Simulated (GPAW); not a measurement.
Set up this calculation in GPAW 26.7.0, as an ASE script.

```yaml
Task: band structure
Functional: PBEsol
Potentials_or_basis: PAW data sets generated in the run's folder for this functional
Cutoff: 800 eV
Basis: pw
k_mesh: 7 × 7 × 7
Occupations: fermi-dirac, width 0.05 eV
Spin: no spin polarisation
Hubbard_terms: Sc d U = 3 eV
Maxiter: 150
Band_path: GXMGRX,MR
Band_points: 80
```

The system is ScF3.

```
Sc F
1.0
     4.01245    0.00000    0.00000
     0.00000    4.01245    0.00000
     0.00000    0.00000    4.01245
Sc F
1 3
Cartesian
  0.0000 0.0000 0.0000
  0.0000 0.0000 2.0062
  0.0000 2.0062 0.0000
  2.0062 0.0000 0.0000
```

One way to write it, as run:

run.py

```python
from ase import Atoms
from ase.dft.bandgap import bandgap
from ase.io import write
from ase.units import GPa
from gpaw import GPAW, PW, setup_paths

setup_paths.insert(0, '.')

atoms = Atoms(['Sc', 'F', 'F', 'F'],
              cell=[[4.01245, 0.0, 0.0],
                    [0.0, 4.01245, 0.0],
                    [0.0, 0.0, 4.01245]],
              scaled_positions=[[0.0, 0.0, 0.0],
                                [0.0, 0.0, 0.5],
                                [0.0, 0.5, 0.0],
                                [0.5, 0.0, 0.0]],
              pbc=True)

calc = GPAW(mode=PW(800),
            xc='PBEsol',
            kpts={'size': (7, 7, 7), 'gamma': True},
            occupations={'name': 'fermi-dirac', 'width': 0.05},
            setups={'Sc': ':d,3.0'},
            nbands=30,
            convergence={'density': 1e-05, 'energy': 1e-05},
            maxiter=150,
            txt='gpaw.txt')
atoms.calc = calc
energy = atoms.get_potential_energy()
forces = atoms.get_forces()
stress = atoms.get_stress()
calc.write('gs.gpw')
write('result.traj', atoms)
print(f'Energy: {energy:.6f} eV')
print('Forces (eV/A):')
print(forces.round(4))
print('Stress (GPa):', (stress / GPa).round(3))
print('Fermi level:', round(calc.get_fermi_level(), 4), 'eV')
print(f'Gap: {bandgap(calc)[0]:.4f} eV, direct: {bandgap(calc, direct=True)[0]:.4f} eV')

path = atoms.cell.bandpath('GXMGRX,MR', npoints=80, eps=1e-4)
bs_calc = calc.fixed_density(kpts=path, symmetry='off', nbands=46,
                             convergence={'bands': 'CBM+6.0', 'eigenstates': 1e-6}, txt='bands.txt')
bs = bs_calc.band_structure()
bs.write('bs.json')
print(f'Gap on the path: {bandgap(bs_calc)[0]:.4f} eV')
```

Potentials or basis: PAW data sets generated in the run's folder for this functional, pw.

Command:

```bash
$ gpaw-setup -f PBEsol F Sc
$ OMP_NUM_THREADS=1 python run.py
```

Results of the run:

| Item | Value |
| --- | --- |
| Pressure | 2.5 GPa |
| Band gap on the k mesh | 7.26 eV, indirect (least direct gap 7.79 eV) |
| Band gap along the path | 7.23 eV, indirect (least direct gap 7.79 eV) |

Wall time 3.4 min on 1 thread of AMD EPYC 7R43 64-Core Processor (Zen 3), with other jobs on the host, peak memory 0.5 GiB.
